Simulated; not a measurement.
# ZrTi (P4/mmm): convergence with k mesh

Aim: find how far k mesh must go before the results for ZrTi settle, at LDA. This setting moves, with any that are tied to it; all else stays.

Everything below comes from runs of the program. Logs are shortened: lines on timing, memory, paths and dates and some standing lists are left out, and cuts for length are marked.

## 1. The structure

It takes space group P4/mmm (No. 123, tetragonal). The conventional cell has a = 3.112 Å, b = 3.112 Å, c = 4.198 Å, α = 90.00°, β = 90.00°, γ = 90.00°. Zr (site symmetry 4/mmm) is surrounded by 8 Ti at 3.04 Å and 4 Zr at 3.11 Å. Ti (site symmetry 4/mmm) has 8 Zr at 3.04 Å and 4 Ti at 3.11 Å as nearest neighbours.

The cell comes from a database or a generator and needn't be the stable form of this composition.

## 2. With k mesh 3 × 3 × 2

input.yaml reads:

```yaml
crystal:
  lattice:
    - [3.111935, 0.0, 0.0]
    - [0.0, 3.111935, 0.0]
    - [0.0, 0.0, 4.197765]
  atoms:
    - { symbol: Zr, position: [0.5, 0.5, 0.5] }
    - { symbol: Ti, position: [0.0, 0.0, 0.0] }
hamiltonian:
  xc: lda
  pseudopotentials: { kind: paw }
kpoints:
  mp_grid: { grid: [3, 3, 2] }
scf:
  occupations: { method: fermi_dirac, width: 0.05 }
output:
  forces: true
  stress: true
  eigenvalues: true
```

Potentials or basis: built-in PAW.

Launch:

```console
$ dft run input.yaml --threads 2 --pin off --max-ram 5632MiB --backend cpu --events-out ev --progress --plain --runs-dir out
```

Log:

```text
Warning: RAYON_NUM_THREADS=2 ignored (pool sized by the plan → 2); use --threads N
Engine: dft, x86_64-unknown-linux-gnu
Pseudopotentials: kind: paw
Pseudopotential: Zr, paw, valence charge 12, recommended cutoff 420 eV (normal), Zr.paw
Pseudopotential: Ti, paw, valence charge 12, recommended cutoff 420 eV (normal), Ti.paw
Functional definition: SPW92
  exchange = slater_x
  correlation = pw_c
Crystal: 2 atoms, lattice volume = 40.652 Å³
Basis set: ecut = 420 eV, 799 PW (Γ)
Bands: 16, of which v1, the nominal top of the filled ones, is band 12 counted from 1 (11 counted from 0)
Symmetry: 16 space group operations
Space group: P4/mmm (ITA 123), of the structure as read, at distance tolerance 3.4e-5 Å
k-points: 6 of 18
Non-local potential: Zr, projectors of the file, l = 0: 3, l = 1: 2, l = 2: 2, l = 3: 2
Non-local potential: Ti, projectors of the file, l = 0: 3, l = 1: 2, l = 2: 3, l = 3: 1
PAW form: soft (Blöchl's): semilocal exchange-correlation on the pseudo side does not see the compensation charge
PAW frozen core: Zr, regenerated for the run's functional, and the local potential with it (the file was generated under x = pbe(κ = 0.804, μ = 0.2195149727645171), c = pbe(β = 0.06672455060314922))
PAW frozen core: Ti, regenerated for the run's functional, and the local potential with it (the file was generated under x = pbe(κ = 0.804, μ = 0.2195149727645171), c = pbe(β = 0.06672455060314922))
PAW one-centre angular grid: Zr, 590 points (default); XC on 64 Gauss nodes
PAW one-centre angular grid: Ti, 590 points (default); XC on 64 Gauss nodes
Initial density: superposition of atomic densities (neutral atoms: chi_scale 0, normalization atom), corrected by the library's trained network
Initial wavefunctions: pseudopotential atomic-orbital guess
Functional: x = slater, c = lda
SCF iter   1: F=—  HF=-6527.593055 eV  |F-HF|=—  |Δ(HF+E_count)|=         —  Δρ=1.22e-2  dr2=6.84e-2  ethr=1.77e-3  ⟨swp⟩=4.7  Hψ=401  notcnv=0
preconditioner: auto → none  [metal: Δε(μ)=0.109 eV  Ē_g=2.892 eV  σ=0.050 eV  W_gap=0.43  n_scr=6 (ndim 8)  ℏωp=16.5 eV  f_vac=0.000  D(μ)=3.74/eV (n_scr^D=40)  sad-step TF]
SCF iter   2: F=—  HF=-6527.589017 eV  |F-HF|=—  |Δ(HF+E_count)|=   4.04e-3  Δρ=8.74e-3  dr2=4.91e-2  ethr=2.85e-4  ⟨swp⟩=1.0  Hψ=144  notcnv=0
SCF iter   3: F=—  HF=-6527.582555 eV  |F-HF|=—  |Δ(HF+E_count)|=   6.46e-3  Δρ=1.11e-3  dr2=2.41e-4  ethr=2.05e-4  ⟨swp⟩=2.0  Hψ=125  notcnv=0
SCF iter   4: F=—  HF=-6527.582534 eV  |F-HF|=—  |Δ(HF+E_count)|=   2.03e-5  Δρ=2.82e-4  dr2=2.11e-5  ethr=1.00e-6  ⟨swp⟩=2.2  Hψ=137  notcnv=0
SCF iter   5: F=—  HF=-6527.582537 eV  |F-HF|=—  |Δ(HF+E_count)|=   2.46e-6  Δρ=6.74e-5  dr2=2.80e-6  ethr=8.80e-8  ⟨swp⟩=2.8  Hψ=162  notcnv=0
SCF iter   6: F=—  HF=-6527.582536 eV  |F-HF|=—  |Δ(HF+E_count)|=   7.30e-7  Δρ=2.22e-5  dr2=3.63e-7  ethr=1.17e-8  ⟨swp⟩=2.8  Hψ=169  notcnv=0
SCF iter   7: F=-6527.582536 eV  HF=-6527.582536 eV  |F-HF|=6.90e-10  |Δ(HF+E_count)|=   9.74e-8  Δρ=3.45e-6  dr2=2.45e-9  ethr=4.17e-10  ⟨swp⟩=4.7  Hψ=339  notcnv=0
SCF 1 converged in 7 iterations: F = -6527.582536 eV  dr2 = 2.45e-9
SCF converged after 7 iterations
Free energy (F): -6527.582536 eV
Harris-Foulkes:  -6527.582536 eV  (|F-HF|=6.90e-10)
Internal energy: -6527.555248 eV  (E = F + TS)
E sigma→0 (E₀):  -6527.568892 eV
Entropy (-TS):   -0.027288 eV (-13.644 meV/atom)
Fermi energy:    13.329012 eV
--- Per-component energies (eV) ---
  E_band       = -255.689498
  E_kinetic    = 605.161012
  E_local      = -1471.858778  (includes V_loc(G=0)·N_el)
  E_nonlocal   = 97.546255
  E_hartree    = 540.192756
  E_xc         = -256.430871
  E_vxc        = -311.341061  (∫ρ·V_xc dr)
  E_paw        = -3848.407550  (= ΣΔE_a)
  E_vpaw       = -255.581324  (= ΣTr[D̂ρ^β])
  E_aug_tail   = 0.000128  (compensation charges beyond the density's cutoff)
  E_ewald      = -2194.454553
  E_core_change = 0.696351  (= ΣΔE_core)
  E_smearing   = -0.027288  (= −TS)
  E_closure    = -0.000000  (closes the sum)
  Σ components = -6527.582536   (vs F -6527.582536, Δ=0.00e0)
--- Forces (eV/Å), atoms counted from 1 ---
  atom   1  Zr     0.00000000     0.00000000     0.00000000
  atom   2  Ti     0.00000000     0.00000000     0.00000000
  max |Σ_I F_I| component: 9.86e-32 eV/Å
--- Stress (GPa, compression-positive) ---
      -10.018509       0.000000       0.000000
        0.000000     -10.018509       0.000000
        0.000000       0.000000      -5.498267
  P = ⅓ Tr σ = -8.5118 GPa (-85.118 kbar)
--- Band table (eV; the first three rows and the last of 6) ---
  k-point 0: bands = ["-42.8154", "-34.9358", "-19.4175", "-19.2753", "-19.2753", "-12.9858", "-12.7167", "-12.7167", "7.5929", "10.5608", "11.2725", "14.0789", "14.0789", "14.4680", "15.5213", "16.2635"]
  k-point 1: bands = ["-42.8145", "-34.9368", "-19.4070", "-19.2728", "-19.2728", "-13.0574", "-12.7218", "-12.7218", "9.6899", "10.1602", "12.3596", "12.8614", "14.4206", "14.9290", "14.9290", "15.2801"]
  k-point 2: bands = ["-42.8006", "-34.8855", "-19.4192", "-19.3917", "-19.2608", "-13.2518", "-12.9489", "-12.6735", "9.5967", "11.9168", "12.1723", "13.1768", "13.8341", "14.3388", "14.7972", "14.8581"]
  k-point 5: bands = ["-42.7861", "-34.8336", "-19.4093", "-19.4022", "-19.3842", "-13.1793", "-13.1774", "-12.9200", "11.7431", "12.0108", "12.6352", "12.6506", "12.8747", "13.2261", "14.8934", "16.2049"]
```

It took 0.45 s on 2 threads of AMD EPYC 7R43 (Zen 3), shared host; peak memory 0.34 GiB.

Results:

```
Free energy            : -6527.5825 eV
Pressure               : -8.5 GPa
Band gap on the k mesh : none (metal or under the smearing width)
```

## 3. With k mesh 3 × 3 × 3

Changes to input.yaml since step 2:

```diff
@@ -12,3 +12,3 @@
 kpoints:
-  mp_grid: { grid: [3, 3, 2] }
+  mp_grid: { grid: [3, 3, 3] }
 scf:
```

Potentials or basis: built-in PAW.

Launch:

```console
$ dft run input.yaml --threads 2 --pin off --max-ram 5632MiB --backend cpu --events-out ev --progress --plain --runs-dir out
```

It took 0.43 s on 2 threads of AMD EPYC 7R43 (Zen 3), shared host; peak memory 0.34 GiB.

Results:

* Free energy: -6527.5666 eV
* Pressure: -8.3 GPa
* Band gap on the k mesh: none (metal or under the smearing width)

## 4. With k mesh 4 × 4 × 3

Changes to input.yaml since step 3:

```diff
@@ -12,3 +12,3 @@
 kpoints:
-  mp_grid: { grid: [3, 3, 3] }
+  mp_grid: { grid: [4, 4, 3] }
 scf:
```

Launch:

```console
$ dft run input.yaml --threads 2 --pin off --max-ram 5632MiB --backend cpu --events-out ev --progress --plain --runs-dir out
```

Wall time 0.51 s (2 threads of AMD EPYC 7R43 (Zen 3), shared host); peak memory 0.35 GiB.

Results:

- Free energy: -6527.5460 eV
- Pressure: -7.5 GPa
- Band gap on the k mesh: none (metal or under the smearing width)

## 5. With k mesh 5 × 5 × 4

Changes to input.yaml since step 4:

```diff
@@ -12,3 +12,3 @@
 kpoints:
-  mp_grid: { grid: [4, 4, 3] }
+  mp_grid: { grid: [5, 5, 4] }
 scf:
```

Launch:

```console
$ dft run input.yaml --threads 2 --pin off --max-ram 5632MiB --backend cpu --events-out ev --progress --plain --runs-dir out
```

Wall time 0.58 s (2 threads of AMD EPYC 7R43 (Zen 3), shared host); peak memory 0.34 GiB.

What came out:

```
Free energy            : -6527.5929 eV
Pressure               : -7.6 GPa
Band gap on the k mesh : none (metal or under the smearing width)
```

## 6. With k mesh 6 × 6 × 5

Changes to input.yaml since step 5:

```diff
@@ -12,3 +12,3 @@
 kpoints:
-  mp_grid: { grid: [5, 5, 4] }
+  mp_grid: { grid: [6, 6, 5] }
 scf:
```

Potentials or basis: built-in PAW.

Launch:

```console
$ dft run input.yaml --threads 2 --pin off --max-ram 5632MiB --backend cpu --events-out ev --progress --plain --runs-dir out
```

Wall time 0.76 s (2 threads of AMD EPYC 7R43 (Zen 3), shared host); peak memory 0.36 GiB.

The run converged. Its results:

| Item | Value |
| --- | --- |
| Free energy | -6527.5419 eV |
| Pressure | -7.6 GPa |
| Band gap on the k mesh | none (metal or under the smearing width) |

## 7. With k mesh 8 × 8 × 6

Changes to input.yaml since step 6:

```diff
@@ -12,3 +12,3 @@
 kpoints:
-  mp_grid: { grid: [6, 6, 5] }
+  mp_grid: { grid: [8, 8, 6] }
 scf:
```

Launch:

```console
$ dft run input.yaml --threads 2 --pin off --max-ram 5632MiB --backend cpu --events-out ev --progress --plain --runs-dir out
```

Wall time 1.1 s (2 threads of AMD EPYC 7R43 (Zen 3), shared host); peak memory 0.39 GiB.

The run converged. Its results:

| Quantity | Value |
| --- | --- |
| Free energy | -6527.5444 eV |
| Pressure | -7.6 GPa |
| Band gap on the k mesh | none (metal or under the smearing width) |

## 8. With k mesh 10 × 10 × 7

Changes to input.yaml since step 7:

```diff
@@ -12,3 +12,3 @@
 kpoints:
-  mp_grid: { grid: [8, 8, 6] }
+  mp_grid: { grid: [10, 10, 7] }
 scf:
```

Launch:

```console
$ dft run input.yaml --threads 2 --pin off --max-ram 5632MiB --backend cpu --events-out ev --progress --plain --runs-dir out
```

Wall time 1.5 s (2 threads of AMD EPYC 7R43 (Zen 3), shared host); peak memory 0.41 GiB.

It converged, with:

```
Free energy            : -6527.5435 eV
Pressure               : -7.4 GPa
Band gap on the k mesh : none (metal or under the smearing width)
```

## 9. With k mesh 12 × 12 × 9

Changes to input.yaml since step 8:

```diff
@@ -12,3 +12,3 @@
 kpoints:
-  mp_grid: { grid: [10, 10, 7] }
+  mp_grid: { grid: [12, 12, 9] }
 scf:
```

Potentials or basis: built-in PAW.

Launch:

```console
$ dft run input.yaml --threads 2 --pin off --max-ram 5632MiB --backend cpu --events-out ev --progress --plain --runs-dir out
```

Wall time 2.3 s (2 threads of AMD EPYC 7R43 (Zen 3), shared host); peak memory 0.42 GiB.

It converged, with:

- Free energy: -6527.5434 eV
- Pressure: -7.5 GPa
- Band gap on the k mesh: none (metal or under the smearing width)

## 10. With k mesh 14 × 14 × 10

Changes to input.yaml since step 9:

```diff
@@ -12,3 +12,3 @@
 kpoints:
-  mp_grid: { grid: [12, 12, 9] }
+  mp_grid: { grid: [14, 14, 10] }
 scf:
```

Launch:

```console
$ dft run input.yaml --threads 2 --pin off --max-ram 5632MiB --backend cpu --events-out ev --progress --plain --runs-dir out
```

It took 3.3 s on 2 threads of AMD EPYC 7R43 (Zen 3), shared host; peak memory 0.47 GiB.

It converged, with:

```yaml
Free_energy: -6527.5437 eV
Pressure: -7.5 GPa
Band_gap_on_the_k_mesh: none (metal or under the smearing width)
```

## 11. The series at a glance

```csv
k mesh,"energy less the tightest run, at zero smearing (meV/atom)",pressure (GPa),SCF cycles,CPU time (s),peak memory (GiB)
3 × 3 × 2,-19.92,-8.51,7,0.71,0.34
3 × 3 × 3,-8.43,-8.31,6,0.69,0.34
4 × 4 × 3,-0.90,-7.46,6,0.83,0.35
5 × 5 × 4,-27.06,-7.64,7,0.98,0.34
6 × 6 × 5,0.73,-7.63,7,1.3,0.36
8 × 8 × 6,-0.66,-7.60,6,2,0.39
10 × 10 × 7,0.05,-7.45,7,2.8,0.41
12 × 12 × 9,0.37,-7.49,7,4.4,0.42
14 × 14 × 10,0.00,-7.48,7,6.3,0.47
```

Against the tightest run, the energy stays within 1 meV/atom from 6 × 6 × 5 on; the pressure stays within 0.1 GPa from 10 × 10 × 7 on. Meshes of other sizes hit other points, so gaps and Fermi surfaces needn't settle smoothly. The tightest run that finished is the yardstick and may itself not be fully converged.

Caveats: the PAW data sets come from PBE, with cores solved anew for the run's functional, which leaves a small shift of forces and pressure.
